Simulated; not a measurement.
# P2Pd under changes of volume

One of the cells (16.828 Å³/atom); the others are scaled copies at fixed shape and fractional positions:

```xyz
6
Lattice="3.4450 -2.9287 0.0000 3.4450 2.9287 0.0000 -3.0908 0.0000 5.0035" Properties=species:S:1:pos:R:3 pbc="T T T"
Pd    1.7225    1.4644    0.0000
Pd    0.1771   -1.4644    2.5018
P     3.5510   -0.7295    3.3324
P    -1.2972   -0.7295    4.1729
P     5.0964    0.7295    0.8306
P     0.2482    0.7295    1.6711
```

The cell comes from a database or a generator and needn't be the stable form of this composition.

* Program: an electronic-structure code
* Functional: PBE
* Potentials or basis: built-in PAW
* Cutoff: 420 eV (not typed: the program's choice for these potentials)
* k mesh: 7 × 7 × 6
* Occupations: fermi-dirac, width 0.05 eV
* Spin: no spin polarisation

| volume (Å³/atom) | energy over the lowest point (meV/atom) | pressure (GPa) | gap on the mesh (eV) | largest force (eV/Å) |
| --- | --- | --- | --- | --- |
| 15.818 | ? | ? | ? | ? |
| 16.155 | 24.56 | 8.5 | 0.38 | 0.291 |
| 16.491 | 10.12 | 5.3 | 0.42 | 0.232 |
| 16.828 | 2.17 | 2.4 | 0.45 | 0.181 |
| 17.164 | 0.00 | -0.2 | 0.49 | 0.140 |
| 17.501 | 2.99 | -2.6 | 0.52 | 0.114 |
| 17.837 | 10.57 | -4.6 | 0.55 | 0.112 |

Problem. What does the run at 15.818 Å³/atom give?

Solution. Energy over the lowest point 46.26 meV/atom; pressure 12.2 GPa; gap on the mesh 0.34 eV; largest force 0.355 eV/Å.

Worked out: A Birch-Murnaghan fit of order 3 (a polynomial in V^(-2/3)) to the other rows has its minimum at 17.13 Å³/atom with B0 = V·E''(V) = 126 GPa and B' = 4.9 at fixed shape and positions, which overstates the stiffness. It gives 46.34 meV/atom at 15.818 Å³/atom, against the run's 46.26, and -dE/dV = 12.2 GPa, against 12.2. A straight line through the other rows of the gap, of slope 1.72 eV per unit of ln V, extrapolates to 0.35 eV, against the run's 0.34.

Energies are extrapolated to zero smearing.

Caveats: odd divisions of the mesh miss points on the zone boundary, where band edges often lie, so the gap on the mesh can be too wide.

A mesh can miss the band edges. Spin-orbit coupling on Pd is left out.

Time and hardware: 7 timed runs behind this (PBE single point; inputs of 6 atoms) needed 6.6 to 9.4 s of wall time each (median 6.9 s), on 2 threads of Arm Neoverse V2. Launch command: `dft run input.yaml --threads 2 --pin off --max-ram 5120MiB --backend cpu --events-out ev --progress --plain --runs-dir out`. The hosts were shared, so the times are rough. The program was a development build.
